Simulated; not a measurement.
**La2PI2 with basis.ecutwfc, scf.max_iter changed**

All numbers are calculated (PBE, no spin polarisation, no spin-orbit coupling; PAW set soft_2, 420 eV, k-mesh 9×9×4), not measured. These are the settings of the reference run.

Cell:

```
I La P
1.0
     4.34680    0.00000    0.00000
    -2.17340    3.76444    0.00000
     0.00000    0.00000   11.72361
I La P
2 2 1
Direct
  0.66667 0.33333 0.68095
  0.33333 0.66667 0.31905
  0.33333 0.66667 0.86293
  0.66667 0.33333 0.13707
  0.00000 0.00000 0.00000
```

The reference run of this cell is solved again as a single point with these keys changed:

| key | reference run | changed run |
| --- | --- | --- |
| basis.ecutwfc | 420 | 520 ev |
| scf.max_iter | not typed | 50 |

Task: How far do the results move?

Result: It is refused before the calculation starts. Message: Error: YAML parse error: error: line 13 column 12: unknown unit factor `ev` — a unit is read by its exact case: `eV` is a unit here, `ev` is not
  --> <input>:13:12
   |
11 |     - { symbol: P, position: [0.0, 0.0, 0.0] }
12 | basis:
13 |   ecutwfc: "520 ev"
   |            ^ unknown unit factor `ev` — a unit is read by its exact case: `eV` is a unit here, `ev` is not
14 | kpoints:
15 |   mp_grid:
